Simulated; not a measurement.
The system is BiSb.

```xyz
2
Lattice="2.2263 1.2854 3.9751 -2.2263 1.2854 3.9751 0.0000 -2.5707 3.9751" Properties=species:S:1:pos:R:3 pbc="T T T"
Bi    0.0000    0.0000    2.7663
Sb    0.0000    0.0000    9.1591
```

The cell comes from a database or a generator and needn't be the stable form of this composition.

* Program: an electronic-structure code
* Task: single point
* Functional: PBE
* Potentials or basis: built-in PAW
* Cutoff: 420 eV (not typed: the program's choice for these potentials)
* k mesh: 7 × 7 × 7
* Occupations: fermi-dirac, width 0.05 eV
* Spin: no spin polarisation

On this cell: pressure 0.8 GPa; largest force 0.129 eV/Å; band gap on the k mesh 0.28 eV, indirect (least direct gap 0.69 eV).

The same run follows on a disturbed copy (atoms moved at random, drawn with an rms of 0.05 Å):

```
Bi Sb
1.0
     2.22630    1.28535    3.97515
    -2.22630    1.28535    3.97515
     0.00000   -2.57070    3.97515
Bi Sb
1 1
Direct
  0.23141 0.23397 0.22225
  0.76987 0.76399 0.76334
```

Q: What changes?

A: The energy moves by +0.9 meV/atom; pressure 0.8 GPa; largest force 0.177 eV/Å; band gap on the k mesh 0.27 eV, indirect (least direct gap 0.69 eV).

Forces on the atoms (eV/Å):
```
Bi   0.057 -0.051  0.160
Sb  -0.057  0.051 -0.160
```

Stress tensor (GPa, compression positive):
```
 1.13 -0.13  0.27
-0.13  0.89 -0.25
 0.27 -0.25  0.46
```

Caveats: odd divisions of the mesh miss points on the zone boundary, where band edges often lie, so the gap on the mesh can be too wide; spin-orbit coupling is left out, which as a rule narrows the gap of such compounds by several tenths of an eV.

A k mesh can miss the band edges.

Of two timed runs behind this (PBE single point; inputs of 2 atoms), the shorter took 2.6 s of wall time and the longer 9.3 s, on 2 threads of Arm Neoverse V2. Launch command: `dft run input.yaml --threads 2 --pin off --max-ram 5120MiB --backend cpu --events-out ev --progress --plain --runs-dir out`. The hosts were shared with other jobs. The program was a development build.
